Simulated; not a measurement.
How the vibrations of GaNi change with volume

Method: DFT PBEsol, scalar-relativistic, plane waves, PAW. Cutoff 420 eV, 14×14×14 k-points (Γ-centred), Fermi-Dirac smearing of 0.15 eV. No spin polarisation. Phonons by linear response, acoustic sum rule imposed.

Equilibrium structure at this level:
```cif
data_structure
_symmetry_space_group_name_H-M 'Pm-3m'
_symmetry_Int_Tables_number 221
_cell_length_a 2.8744
_cell_length_b 2.8744
_cell_length_c 2.8744
_cell_angle_alpha 90.000
_cell_angle_beta 90.000
_cell_angle_gamma 90.000
_cell_volume 23.75
loop_
_atom_site_label
_atom_site_type_symbol
_atom_site_symmetry_multiplicity
_atom_site_Wyckoff_symbol
_atom_site_fract_x
_atom_site_fract_y
_atom_site_fract_z
_atom_site_occupancy
Ga1 Ga 1 a 0.00000 0.00000 0.00000 1
Ni1 Ni 1 b 0.50000 0.50000 0.50000 1
```

In a metal, frequencies depend on the k mesh and the smearing, soft modes most. Spin polarisation was left out, and a magnetic state may lie lower.

Cells at 0.98 and 1.02 times the equilibrium volume were relaxed in shape and atoms as far as symmetry leaves them free; γ = −d ln ν / d ln V, modes matched by rank.

Q: Give the optical frequencies at Γ (cm⁻¹) at the three volumes and the mode Grüneisen parameters.

A:
```csv
0.98 V,V,1.02 V,γ,degeneracy
223,212,202,2.50,3
```

Q: What pressures hold the two strained cells, and what bulk modulus follows?

A: 3.70 GPa at 0.98 V and -3.29 GPa at 1.02 V, so B = −dP/d ln V ≈ 175 GPa.

Wall time of the runs, where recorded: PBEsol single point (2 runs, 2 atoms), 2.2 s each; PBEsol cell relaxation (2 atoms), 15 s; PBEsol phonon run (3 runs), 25 to 40 s each. They ran on one thread of Arm Neoverse V1 or Intel Xeon Platinum 8488C (Sapphire Rapids). Each time covers all that its run computed. The hosts were shared, and the program was a development build.
